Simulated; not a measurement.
# MnAu under changes of volume

One of the cells (16.503 Å³/atom); the others are scaled copies at fixed shape and fractional positions:

```
Au Mn
1.0
     3.20776    0.00000    0.00000
     0.00000    3.20776    0.00000
     0.00000    0.00000    3.20776
Au Mn
1 1
Cartesian
  0.0000 0.0000 0.0000
  1.6039 1.6039 1.6039
```

The cell comes from a database or a generator and needn't be the stable form of this composition.

| Property | Result |
| --- | --- |
| Program | unnamed code |
| Functional | r2SCAN |
| Potentials or basis | all-electron LAPW, scalar-relativistic |
| Cutoff | 252 eV (chosen from the basis error) |
| Basis error allowed | 0.001 eV/atom |
| k mesh | 8 × 8 × 8 |
| Occupations | fermi-dirac, width 0.05 eV |
| Spin | collinear spin, ferromagnetic start |
| Starting moments | [0.0, 4.0] μB |

```csv
volume (Å³/atom),energy over the lowest point (meV/atom),pressure (GPa),moment (μB per cell)
15.513,30.65,10.0,4.26
15.843,13.63,6.5,4.27
16.173,3.72,3.3,4.28
16.503,0.00,0.6,4.30
16.834,?,?,?
17.164,7.12,-3.7,4.38
17.494,16.54,-5.5,4.41
```

Task: What does the run at 16.834 Å³/atom give?

Result: Energy over the lowest point 1.47 meV/atom; pressure -1.7 GPa; moment 4.33 μB per cell.

Worked out: A Birch-Murnaghan fit of order 3 (a polynomial in V^(-2/3)) to the other rows has its minimum at 16.57 Å³/atom with B0 = V·E''(V) = 121 GPa and B' = 7.5. It gives 1.38 meV/atom at 16.834 Å³/atom, against the run's 1.47, and -dE/dV = -1.8 GPa, against -1.7. A parabola through the other rows of the moment, of slope 0.101 μB per Å³/atom there, gives 4.33 μB, against the run's 4.33.

Energies are extrapolated to zero smearing.

Cost: 7 timed runs behind this (r2SCAN single point; inputs of 2 atoms) took 33 to 35 s of wall time each (median 34 s), on 2 threads of Arm Neoverse V1. Launch command: `dft run input.yaml --threads 2 --pin off --max-ram 6144MiB --backend cpu --events-out ev --progress --plain --runs-dir out`. The hosts were shared, and the program was a development build.
